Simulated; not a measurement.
# Al2O3 (R3m): notebook

One crystal, Al2O3, is run at these levels: PBE; tasks: single point.

All numbers are computed with an electronic-structure code; they aren't measurements. Logs are shortened: lines on timing, memory, paths and dates and some standing lists are left out, and cuts for length are marked.

## (1) The structure

Symmetry: R3m, No. 160, trigonal system. The conventional cell has a = 3.002 Å, b = 3.002 Å, c = 17.300 Å, α = 90.00°, β = 90.00°, γ = 120.00°. Around Al (site symmetry 3m) lie 5 O at 1.73 to 1.96 Å. Al (site symmetry 3m) is surrounded by 6 O at 1.96 to 1.98 Å. O (site symmetry 3m) is surrounded by 4 Al at 1.96 Å. O (site symmetry 3m) is surrounded by 4 Al at 1.92 to 1.98 Å. O (site symmetry 3m) is surrounded by 3 Al at 1.73 Å.

Measurements of this composition are mostly on another form, of space group No. 167.

## (2) Single point, PBE

Input file input.yaml:

```yaml
crystal:
  lattice:
    - [1.500843248, 0.8665122532, 5.76671378]
    - [-1.500843248, 0.8665122532, 5.76671378]
    - [0.0, -1.7330245065, 5.76671378]
  atoms:
    - { symbol: Al, position: [0.30673961, 0.30673961, 0.30673961] }
    - { symbol: Al, position: [0.80706128, 0.80706128, 0.80706128] }
    - { symbol: O, position: [0.19349481, 0.19349481, 0.19349481] }
    - { symbol: O, position: [0.41787587, 0.41787587, 0.41787587] }
    - { symbol: O, position: [0.97182741, 0.97182741, 0.97182741] }
hamiltonian:
  xc: pbe
  pseudopotentials: { kind: nc, accuracy: standard }
kpoints:
  mp_grid: { grid: [10, 10, 10] }
scf:
  occupations: { method: fermi_dirac, width: 0.05 }
output:
  forces: true
  stress: true
  eigenvalues: true
```

Potentials or basis: PseudoDojo standard (PBE files).

Run with:

```sh
dft run input.yaml --threads 2 --pin off --max-ram 5632MiB --backend cpu --events-out ev --progress --plain --runs-dir out
```

Standard output:

```text
Warning: RAYON_NUM_THREADS=2 ignored (pool sized by the plan → 2); use --threads N
basis.fft_grid_basis auto: the FFT boxes are laid along the combinations [[1, 0, -1], [0, 1, -1], [0, 0, 1]] of the cell's own vectors, 3.002, 3.002 and 6.021 Å long. The dense box has 36×36×72 points. Along the cell's own vectors, as sized, it would have 72×72×72, 4.00 times as many. Of the 6 symmetry operations that the crystal satisfies within crystal.symmetry.tolerance (time reversal apart; of a slab, those that keep its plane) the dense box along the cell's own vectors carries 6, and the one as laid loses 4 of those. basis.fft_grid_basis: typed keeps the cell's own vectors: state it where this run's energies or levels are differenced outside the engine with another run's, or held beside a run that keeps those vectors.
Engine: dft, aarch64-unknown-linux-gnu
Pseudopotentials: kind: nc
Pseudopotential: Al, nc, valence charge 3, recommended cutoff 544.227725 eV (normal), Al.nc.paw (PseudoDojo's, or run here from an input of PseudoDojo's; its table is named by hamiltonian.pseudopotentials.accuracy)
Pseudopotential: O, nc, valence charge 6, recommended cutoff 1142.878222 eV (normal), O.nc.paw (PseudoDojo's, or run here from an input of PseudoDojo's; its table is named by hamiltonian.pseudopotentials.accuracy)
Functional definition: PBE
  parameter kappa = 0.804
  parameter beta = 0.06672455060314922
  exchange = pbe_x(kappa = kappa, mu = beta*pi^2/3)
  correlation = pbe_c(beta = beta)
Crystal: 5 atoms, lattice volume = 44.998 Å³
Basis set: ecut = 1142.878222 eV, 3967 PW (Γ), FFT grids on a1−a3, a2−a3, a3, exchange–correlation on 72×72×144 points (8 copies of the dense FFT grid, shifted against one another)
Bands: 17, of which v1, the nominal top of the filled ones, is band 12 counted from 1 (11 counted from 0)
Symmetry: 6 space group operations
Space group: R3m (ITA 160), of the structure as read, at distance tolerance 3.6e-5 Å
k-points: 116 of 1000 (time reversal used)
Non-local potential: Al, projectors of the file, l = 0: 2, l = 1: 2, l = 2: 2
Non-local potential: O, projectors of the file, l = 0: 2, l = 1: 2, l = 2: 1
Initial density: superposition of atomic densities (chi_scale 0.1, normalization cell, long waves kept (reshape's long-wave potential 0.01 eV rms))
Initial wavefunctions: pseudopotential atomic-orbital guess
Functional: x = pbe(κ = 0.804, μ = 0.2195149727645171), c = pbe(β = 0.06672455060314922)
SCF iter   1: F=—  HF=-1486.574716 eV  |F-HF|=—  |Δ(HF+E_count)|=         —  Δρ=1.38e-1  dr2=8.11e0  ethr=3.10e-3  ⟨swp⟩=6.2  Hψ=11455  notcnv=0
preconditioner: auto → none  [insulator: Δε(μ)=5.873 eV  Ē_g=17.900 eV  σ=0.050 eV  W_gap=1.00  n_scr=10 (ndim 8)  ℏωp=27.1 eV  f_vac=0.000  D(μ)=0.00/eV (n_scr^D=0)  ε∞_Penn≈3.3]
SCF iter   2: F=—  HF=-1484.367321 eV  |F-HF|=—  |Δ(HF+E_count)|=    2.21e0  Δρ=6.78e-2  dr2=8.47e-1  ethr=3.10e-3  ⟨swp⟩=3.7  Hψ=6066  notcnv=0  defer=116
SCF iter   3: F=—  HF=-1484.172552 eV  |F-HF|=—  |Δ(HF+E_count)|=   1.95e-1  Δρ=2.09e-2  dr2=9.14e-2  ethr=3.10e-3  ⟨swp⟩=2.6  Hψ=4162  notcnv=0
automatic band count: iteration 3 solves 16 bands in place of 17: the levels show a gap, and the empty bands left out lie too high to hold charge; the band table lists the bands solved (type scf.n_extra_bands for more)
SCF iter   4: F=—  HF=-1484.181443 eV  |F-HF|=—  |Δ(HF+E_count)|=   8.89e-3  Δρ=3.91e-3  dr2=4.36e-3  ethr=3.81e-4  ⟨swp⟩=2.6  Hψ=3910  notcnv=0
SCF iter   5: F=—  HF=-1484.180713 eV  |F-HF|=—  |Δ(HF+E_count)|=   7.30e-4  Δρ=8.83e-4  dr2=1.97e-4  ethr=1.82e-5  ⟨swp⟩=2.3  Hψ=3114  notcnv=0
SCF iter   6: F=—  HF=-1484.180711 eV  |F-HF|=—  |Δ(HF+E_count)|=   2.30e-6  Δρ=3.31e-4  dr2=1.88e-5  ethr=8.23e-7  ⟨swp⟩=2.1  Hψ=3186  notcnv=0
SCF iter   7: F=—  HF=-1484.180716 eV  |F-HF|=—  |Δ(HF+E_count)|=   4.98e-6  Δρ=8.05e-5  dr2=1.75e-6  ethr=7.84e-8  ⟨swp⟩=2.1  Hψ=2942  notcnv=0
SCF iter   8: F=—  HF=-1484.180716 eV  |F-HF|=—  |Δ(HF+E_count)|=   6.23e-7  Δρ=2.71e-5  dr2=2.56e-7  ethr=7.31e-9  ⟨swp⟩=2.0  Hψ=3247  notcnv=0
SCF iter   9: F=-1484.180716 eV  HF=-1484.180716 eV  |F-HF|=5.94e-9  |Δ(HF+E_count)|=   4.15e-8  Δρ=6.05e-6  dr2=6.42e-9  ethr=4.17e-10  ⟨swp⟩=5.9  Hψ=8669  notcnv=0
SCF 1 converged in 9 iterations: F = -1484.180716 eV  dr2 = 6.42e-9
SCF converged after 9 iterations
Free energy (F): -1484.180716 eV
Harris-Foulkes:  -1484.180716 eV  (|F-HF|=5.94e-9)
Internal energy: -1484.180716 eV  (E = F + TS)
E sigma→0 (E₀):  -1484.180716 eV
Fermi energy:    10.005607 eV
--- Per-component energies (eV) ---
  E_band       = 19.996994
  E_kinetic    = 978.711159
  E_local      = -1063.116020  (includes V_loc(G=0)·N_el)
  E_nonlocal   = -199.615144
  E_hartree    = 378.727997
  E_xc         = -409.937473
  E_vxc        = -453.438535  (∫ρ·V_xc dr)
  E_ewald      = -1168.951235
  E_smearing   = -0.000000  (= −TS)
  E_closure    = 0.000000  (closes the sum)
  Σ components = -1484.180716   (vs F -1484.180716, Δ=0.00e0)
--- Forces (eV/Å), atoms counted from 1 ---
  atom   1  Al     0.00000000     0.00000000    -0.00147171
  atom   2  Al    -0.00000000     0.00000000    -0.01642593
  atom   3  O      0.00000000    -0.00000000     0.07571974
  atom   4  O     -0.00000000     0.00000000    -0.04738870
  atom   5  O      0.00000000     0.00000000    -0.01042499
  max |Σ_I F_I| component: 8.41e-6 eV/Å
--- Stress (GPa, compression-positive) ---
        7.105959       0.000000       0.000000
        0.000000       7.105959       0.000000
        0.000000       0.000000       5.845268
  P = ⅓ Tr σ = 6.6857 GPa (66.857 kbar)
--- Band table (eV; the first three rows and the last of 116) ---
  k-point 0: bands = ["-11.9479", "-10.1848", "-9.0420", "2.8201", "3.3827", "3.9368", "3.9368", "5.9252", "5.9252", "6.8123", "6.8123", "7.8200", "12.1694", "15.5722", "15.7269", "20.3930"]
  k-point 1: bands = ["-11.8447", "-10.1280", "-8.9999", "2.5455", "3.3058", "3.8737", "3.9524", "5.7417", "5.8045", "6.4414", "6.8204", "7.6845", "12.7294", "15.8268", "16.0319", "19.9955"]
  k-point 2: bands = ["-11.5562", "-9.9700", "-8.9023", "1.9208", "2.9988", "3.7152", "3.8711", "5.1410", "5.5268", "6.0770", "6.8098", "7.3559", "13.8387", "16.0942", "16.8657", "19.3253"]
  k-point 115: bands = ["-11.6922", "-10.8254", "-8.5891", "1.7859", "3.9228", "3.9228", "5.6780", "5.9970", "5.9970", "6.0312", "6.7535", "6.7535", "13.6286", "14.3422", "15.5641", "20.3211"]
```

It took 12 s on 2 threads of Arm Neoverse V2, shared host; peak memory 0.51 GiB.

Results:

```yaml
Free_energy: -1484.1807 eV
Pressure: 6.7 GPa
Largest_force: 0.076 eV/Å
Band_gap_on_the_k_mesh: 4.35 eV, direct
```

Forces on the atoms (eV/Å):
```
Al   0.000  0.000 -0.001
Al   0.000  0.000 -0.016
O    0.000  0.000  0.076
O    0.000  0.000 -0.047
O    0.000  0.000 -0.010
```

Levels at points of the mesh, in eV from the valence-band top:
| k point | band 9 | band 10 | band 11 | band 12 | band 13 | band 14 | band 15 | band 16 |
| --- | --- | --- | --- | --- | --- | --- | --- | --- |
| (0.00, 0.00, 0.00) | -1.89 | -1.01 | -1.01 | 0.00 | 4.35 | 7.75 | 7.91 | 12.57 |
| (0.00, 0.00, -0.50) | -2.89 | -2.33 | -1.13 | -0.88 | 6.99 | 8.18 | 9.65 | 11.64 |
| (0.00, -0.50, -0.50) | -2.55 | -2.35 | -1.41 | -1.19 | 6.79 | 8.28 | 9.25 | 11.89 |
| (-0.50, -0.50, -0.50) | -1.82 | -1.79 | -1.07 | -1.07 | 5.81 | 6.52 | 7.74 | 12.50 |

A k mesh can miss the band edges. Expect the measured gap to be larger: semilocal functionals such as PBE lack the derivative discontinuity.

## (3) Single point, PBE

Changes to input.yaml since step 2:

```diff
@@ -13,3 +13,3 @@
   xc: pbe
-  pseudopotentials: { kind: nc, accuracy: standard }
+  pseudopotentials: { kind: nc, accuracy: stringent }
 kpoints:
@@ -22 +22,5 @@
   eigenvalues: true
+  write_density: true
+  write_potential: true
+  elf: true
+  volumetric_format: npy
```

Potentials or basis: PseudoDojo stringent (PBE files).

Run with:

```sh
dft run input.yaml --threads 2 --pin off --max-ram 5632MiB --backend cpu --events-out ev --progress --plain --runs-dir out
```

It took 22 s on 2 threads of Arm Neoverse V2, shared host; peak memory 0.56 GiB.

Results (log left out):

| Quantity | Value |
| --- | --- |
| Free energy | -1487.7288 eV |
| Pressure | 7.0 GPa |
| Largest force | 0.079 eV/Å |
| Band gap on the k mesh | 4.34 eV, direct |

Forces in eV/Å, atoms in the order of the input:
```
Al   0.000  0.000 -0.002
Al   0.000  0.000 -0.018
O    0.000  0.000  0.079
O    0.000  0.000 -0.049
O    0.000  0.000 -0.011
```

Stress tensor (GPa, compression positive):
```
7.42 0.00 0.00
0.00 7.42 0.00
0.00 0.00 6.09
```

Levels at points of the mesh, in eV from the valence-band top:
```
              k point  band 8  band 9  band 10  band 11  band 12  band 13  band 14  band 15  band 16  band 17
   (0.00, 0.00, 0.00)   -1.90   -1.90    -1.01    -1.01     0.00     4.34     7.74     7.90    12.56    12.56
  (0.00, 0.00, -0.50)   -2.99   -2.89    -2.33    -1.13    -0.89     6.98     8.17     9.64    11.63    12.50
 (0.00, -0.50, -0.50)   -2.61   -2.55    -2.35    -1.42    -1.19     6.78     8.27     9.24    11.89    12.65
(-0.50, -0.50, -0.50)   -1.83   -1.83    -1.79    -1.07    -1.07     5.80     6.51     7.73    12.49    12.49
```

A k mesh can miss the band edges. A hybrid or GW would open this gap; PBE tends to underestimate it.

## (4) Single point, PBE

Changes to input.yaml since step 3:

```diff
@@ -13,3 +13,3 @@
   xc: pbe
-  pseudopotentials: { kind: nc, accuracy: stringent }
+  pseudopotentials: { kind: paw, source: dft }
 kpoints:
```

Potentials or basis: built-in PAW earlier set.

Run with:

```sh
dft run input.yaml --threads 2 --pin off --max-ram 5632MiB --backend cpu --events-out ev --progress --plain --runs-dir out
```

Wall time 20 s (2 threads of Arm Neoverse V2, shared host); peak memory 0.6 GiB.

The run converged. Its results:

```
Free energy            : -6571.4772 eV
Pressure               : 7.7 GPa
Largest force          : 0.080 eV/Å
Band gap on the k mesh : 4.31 eV, direct
```

Forces on the atoms (eV/Å):
```
Al   0.000  0.000  0.004
Al   0.000  0.000 -0.020
O    0.000  0.000  0.080
O    0.000  0.000 -0.054
O    0.000  0.000 -0.009
```

Stress tensor (GPa, compression positive):
```
8.15 0.00 0.00
0.00 8.15 0.00
0.00 0.00 6.93
```

Levels at points of the mesh, in eV from the valence-band top:
```tsv
k point	band 18	band 19	band 20	band 21	band 22	band 23
(0.00, 0.00, 0.00)	-1.01	-1.01	0.00	4.31	7.73	7.89
(0.00, 0.00, -0.50)	-2.33	-1.13	-0.89	6.97	8.15	9.62
(0.00, -0.50, -0.50)	-2.36	-1.42	-1.19	6.77	8.24	9.23
(-0.50, -0.50, -0.50)	-1.81	-1.07	-1.07	5.79	6.50	7.71
```

A k mesh can miss the band edges. PBE gaps usually lie below the measured ones, often by a third to a half.

## (5) Single point, PBE

Changes to input.yaml since step 4:

```diff
@@ -13,3 +13,3 @@
   xc: pbe
-  pseudopotentials: { kind: paw, source: dft }
+  pseudopotentials: { kind: nc }
 kpoints:
@@ -22,5 +22 @@
   eigenvalues: true
-  write_density: true
-  write_potential: true
-  elf: true
-  volumetric_format: npy
```

Potentials or basis: NC.

Run with:

```sh
dft run input.yaml --threads 2 --pin off --max-ram 5632MiB --backend cpu --events-out ev --progress --plain --runs-dir out
```

Run time: 14 s. Hardware: 2 threads of Arm Neoverse V2, shared host; peak memory 0.51 GiB.

Results (log left out):

```
Free energy            : -1734.3063 eV
Pressure               : 7.5 GPa
Largest force          : 0.085 eV/Å
Band gap on the k mesh : 4.32 eV, direct
```

Forces on the atoms (eV/Å):
```
Al   0.000  0.000  0.000
Al   0.000  0.000 -0.020
O    0.000  0.000  0.085
O    0.000  0.000 -0.055
O    0.000  0.000 -0.009
```

Stress tensor (GPa, compression positive):
```
7.88 0.00 0.00
0.00 7.88 0.00
0.00 0.00 6.72
```

Levels at points of the mesh, in eV from the valence-band top:
```csv
k point,band 8,band 9,band 10,band 11,band 12,band 13,band 14,band 15,band 16
"(0.00, 0.00, 0.00)",-1.90,-1.90,-1.01,-1.01,0.00,4.32,7.73,7.88,12.55
"(0.00, 0.00, -0.50)",-2.99,-2.90,-2.33,-1.13,-0.89,6.96,8.15,9.62,11.62
"(0.00, -0.50, -0.50)",-2.62,-2.55,-2.36,-1.42,-1.19,6.77,8.25,9.22,11.88
"(-0.50, -0.50, -0.50)",-1.83,-1.83,-1.80,-1.07,-1.07,5.79,6.50,7.71,12.48
```

A k mesh can miss the band edges. Expect the measured gap to be larger: semilocal functionals such as PBE lack the derivative discontinuity.

## (6) Overview

| potentials or basis | cutoff (eV) | gap on the mesh (eV) | pressure (GPa) | largest force (eV/Å) |
| --- | --- | --- | --- | --- |
| PseudoDojo standard (PBE files) | 1143 | 4.35 | 6.7 | 0.08 |
| PseudoDojo stringent (PBE files) | 1252 | 4.34 | 7.0 | 0.08 |
| built-in PAW earlier set | 930 | 4.31 | 7.7 | 0.08 |
| NC | 1240 | 4.32 | 7.5 | 0.09 |

Alike in all rows: task single point; level PBE; no spin polarisation; cell as given; k mesh 10 × 10 × 10; smearing fermi-dirac 0.05 eV.

Absolute energies hang on the potentials; compare differences alone.
